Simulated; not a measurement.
CuO:

```
Cu O
1.0
     1.99097   -2.15355    0.00000
     1.99097    2.15355    0.00000
     0.00000    0.00000    5.15593
Cu O
2 2
Direct
  0.50000 0.00000 0.00000
  0.00000 0.50000 0.50000
  0.50000 0.50000 0.25000
  0.50000 0.50000 0.75000
```

Measurements of this composition are mostly on another form, of space group No. 15.

```yaml
Program: an electronic-structure code
Task: relaxation of cell and atoms
Functional: PBEsol
Potentials_or_basis: built-in PAW
Cutoff: "420 eV (not typed: the program's choice for these potentials)"
k_mesh: 9 × 9 × 5
Occupations: fermi-dirac, width 0.05 eV
Spin: no spin polarisation
Hubbard_terms: Cu d U = 6 eV
```

At the start: volume 11.05 Å³/atom.

Q: How do energy, volume and symmetry change on relaxing?

A: It ends after 11 steps and the volume is 10.89 Å³/atom (-1.5 %); space group Cccm (No. 66, to 0.05 Å).

The path:
| step | energy change (eV) | largest force (eV/Å) | volume (Å³) |
| --- | --- | --- | --- |
| 1 | 0.0000 | 0.0000 | 44.21 |
| 2 | -0.0063 | 0.0000 | 43.87 |
| 3 | -0.0102 | 0.0000 | 43.47 |
| 4 | -0.0105 | 0.0000 | 43.52 |
| 5 | -0.0105 | 0.0000 | 43.54 |
| 6 | -0.0105 | 0.0000 | 43.54 |
| 7 | -0.0086 | 0.0000 | 43.54 |
| 8 | -0.0089 | 0.0000 | 43.54 |
| 9 | -0.0090 | 0.0000 | 43.54 |
| 10 | -0.0091 | 0.0000 | 43.55 |
| 11 | -0.0092 | 0.0000 | 43.55 |

Final structure:
```
CELL_PARAMETERS angstrom
2.04910 -2.07475 0.00000
2.04910 2.07475 0.00000
0.00000 0.00000 5.12175
ATOMIC_POSITIONS crystal
Cu 0.50000 0.00000 0.00000
Cu 0.00000 0.50000 0.50000
O 0.50000 0.50000 0.25000
O 0.50000 0.50000 0.75000
```

Caveat: the plane-wave basis is chosen anew once the cell has moved, so the energies of steps on either side of that aren't comparable; the pressure holds a Pulay correction of +0.7 GPa for the finite cutoff; the run has no spin polarisation; U without spin polarisation on a metal has little footing; the PAW data sets come from PBE, with cores solved anew for the run's functional, which leaves a small shift of forces and pressure.

Time and hardware: the PBEsol+U cell relaxation behind this (4 atoms in its input) took 2.2 min (wall time) on 2 threads of Intel Xeon at 2.5 GHz (Skylake/Cascade Lake), with a peak memory of 0.46 GiB. The command was `dft run input.yaml --threads 2 --pin off --max-ram 5632MiB --backend cpu --events-out ev --progress --plain --runs-dir out`. The host was shared, and the program was a development build.
